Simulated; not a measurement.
NiSb$_{2}$ at several levels of theory

One geometry, relaxed with PBE, and single points on it; plane waves with PAW potentials, scalar-relativistic unless the row names spin-orbit coupling. No spin polarisation. Meshes are on the primitive cell of 6 atoms. Gaps are the least over mesh and band path; pressure is positive in compression. Smearing is Gaussian, 0.10 eV.

```yaml
crystal:
  lattice:
    - [5.24086, 0.00000, 0.00000]
    - [0.00000, 6.36828, 0.00000]
    - [0.00000, 0.00000, 3.88966]
  atoms:
    - { symbol: Ni, position: [0.00000, 0.00000, 0.00000] }
    - { symbol: Ni, position: [0.50000, 0.50000, 0.50000] }
    - { symbol: Sb, position: [0.21989, 0.35884, 0.00000] }
    - { symbol: Sb, position: [0.78011, 0.64116, 0.00000] }
    - { symbol: Sb, position: [0.71989, 0.14116, 0.50000] }
    - { symbol: Sb, position: [0.28011, 0.85884, 0.50000] }
```

| level | cutoff (eV) | k mesh | gap (eV) | pressure (GPa) | rough cost with bands (core-min) |
| --- | --- | --- | --- | --- | --- |
| PBE | 420 | 8×6×10 | 0 | 0.0 | 4 |
| LDA | 420 | 8×6×10 | 0 | -6.5 | 4 |

Spin-orbit coupling is left out except in a row that names it, which matters for the bands of heavy elements. Spin polarisation was left out, and a magnetic state may lie lower.